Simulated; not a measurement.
# Li3AlH6, one structure, two calculations

Cell: a COD entry (perhaps calculated rather than measured) whose atoms were relaxed with PBE, the cell held.

```
Li Al H
1.0
     4.00850    2.31431    3.15167
    -4.00850    2.31431    3.15167
     0.00000   -4.62862    3.15167
Li Al H
6 2 12
Direct
  0.25102 0.43258 0.93868
  0.93868 0.25102 0.43258
  0.43258 0.93868 0.25102
  0.74898 0.56742 0.06132
  0.06132 0.74898 0.56742
  0.56742 0.06132 0.74898
  0.50000 0.50000 0.50000
  0.00000 0.00000 0.00000
  0.29543 0.08941 0.95127
  0.95127 0.29543 0.08941
  0.08941 0.95127 0.29543
  0.70457 0.91059 0.04873
  0.04873 0.70457 0.91059
  0.91059 0.04873 0.70457
  0.20433 0.42735 0.56877
  0.56877 0.20433 0.42735
  0.42735 0.56877 0.20433
  0.79567 0.57265 0.43123
  0.43123 0.79567 0.57265
  0.57265 0.43123 0.79567
```

Atoms are numbered from 1 in the order listed; like atoms form one site, named after its first atom.

First run. Level of theory: DFT, PBE, plane waves and PAW, scalar-relativistic, 420 eV cutoff, Γ-centred 5×5×5 k-points, Fermi–Dirac smearing 0.02 eV.

```json
{"site": "Li", "atom": "1", "V_zz (10²¹ V/m²)": "-0.051", "η": "0.56"}
{"site": "Al7", "atom": "7", "V_zz (10²¹ V/m²)": "0.67", "η": "0.00"}
{"site": "Al8", "atom": "8", "V_zz (10²¹ V/m²)": "-0.43", "η": "0.00"}
{"site": "H9", "atom": "9", "V_zz (10²¹ V/m²)": "0.60", "η": "0.24"}
{"site": "H15", "atom": "15", "V_zz (10²¹ V/m²)": "0.60", "η": "0.11"}
```

Second run. The same atoms and settings, except that the functional is r2SCAN and the cutoff is 500 eV.

Q: What does the second run give?

A: 

```csv
site,atom,V_zz,η,change of V_zz
Li,1,-0.048,0.59,0.00
Al7,7,0.73,0.00,+0.06
Al8,8,-0.48,0.00,-0.05
H9,9,0.60,0.24,0.00
H15,15,0.60,0.12,0.00
```

The largest change of V_zz is on Al7, from 0.67 to 0.73. In per cent, |V_zz| changes by +9 on Al, 0 on H (all sites that start above 0.5).

For the first run: With these PAW files V_zz is typically within 2 to 3 % of all-electron values, but misses above 10 % occur on Li.
For the second run: With these PAW files V_zz is typically within 2 to 3 % of all-electron values, but misses above 10 % occur on Al.

Time and hardware: of two timed runs behind this (inputs of 20 atoms), the shorter took 26 s of wall time and the longer 33 s, on one thread of Arm Neoverse V1. Launch command: `dft run input.yaml --threads 1 --pin off --max-ram 2560MiB --backend cpu --events-out ev --progress --plain --runs-dir out`. The hosts were shared, and the program was a development build.
